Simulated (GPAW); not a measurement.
The system is SiC.

```
Si C
1.0
     3.07569    0.00000    0.00000
    -1.53785    2.66363    0.00000
     0.00000    0.00000   10.07065
Si C
4 4
Cartesian
  0.0000 0.0000 1.8922
  0.0000 0.0000 6.9275
  0.0000 1.7758 4.4094
  1.5378 0.8879 9.4447
  0.0000 0.0000 0.0046
  0.0000 0.0000 5.0400
  0.0000 1.7758 2.5157
  1.5378 0.8879 7.5510
```

The cell is a database's computed one.

```yaml
Program: GPAW 26.7.0
Task: relaxation of cell and atoms
Functional: BLYP
Potentials_or_basis: PAW data sets generated in the run's folder for this functional
Cutoff: 800 eV
Basis: pw
k_mesh: 6 × 6 × 2
Occupations: fermi-dirac, width 0.05 eV
Spin: no spin polarisation
```

At the start: pressure 9.4 GPa; volume 10.31 Å³/atom.

Q: How do energy, volume and symmetry change on relaxing?

A: Over 19 steps the energy falls by 13.7 meV/atom and the volume is 10.78 Å³/atom (+4.5 %); space group P6_3mc (No. 186, to 0.05 Å).

Step by step:
| step | energy change (eV) | largest force (eV/Å) | pressure (GPa) | volume (Å³) |
| --- | --- | --- | --- | --- |
| 1 | 0.0000 | 0.0115 | 9.45 | 82.50 |
| 2 | -0.0111 | 0.0072 | 8.91 | 82.69 |
| 3 | -0.0309 | 0.0019 | 7.88 | 83.06 |
| 4 | -0.0555 | 0.0052 | 6.43 | 83.59 |
| 5 | -0.0795 | 0.0073 | 4.67 | 84.25 |
| 6 | -0.0983 | 0.0043 | 2.73 | 85.02 |
| 7 | -0.1086 | 0.0024 | 0.71 | 85.85 |
| 8 | -0.1085 | 0.0030 | -1.26 | 86.71 |
| 9 | -0.1085 | 0.0027 | -1.24 | 86.70 |
| 10 | -0.1086 | 0.0022 | -1.21 | 86.69 |
| 11 | -0.1087 | 0.0015 | -1.16 | 86.67 |
| 12 | -0.1089 | 0.0008 | -1.10 | 86.64 |
| 13 | -0.1091 | 0.0005 | -1.03 | 86.61 |
| 14 | -0.1092 | 0.0009 | -0.94 | 86.57 |
| 15 | -0.1094 | 0.0014 | -0.84 | 86.53 |
| 16 | -0.1096 | 0.0016 | -0.72 | 86.48 |
| 17 | -0.1097 | 0.0014 | -0.58 | 86.41 |
| 18 | -0.1098 | 0.0007 | -0.40 | 86.33 |
| 19 | -0.1099 | 0.0004 | -0.20 | 86.24 |

Final structure:
```
Si C
1.0
     3.12148    0.00000    0.00000
    -1.56074    2.70328    0.00000
     0.00000    0.00000   10.22075
Si C
4 4
Direct
  0.00000 0.00000 0.18785
  0.00000 0.00000 0.68785
  0.33333 0.66667 0.43790
  0.66667 0.33333 0.93790
  0.00000 0.00000 0.00047
  0.00000 0.00000 0.50047
  0.33333 0.66667 0.24979
  0.66667 0.33333 0.74979
```

Caveat: the k mesh is coarse; the real-space grid changes only in steps as the cell moves.

The BLYP cell relaxation behind this (8 atoms in its input) needed 11 min (wall time) on one thread of Arm Neoverse V1. The host was shared with other jobs.
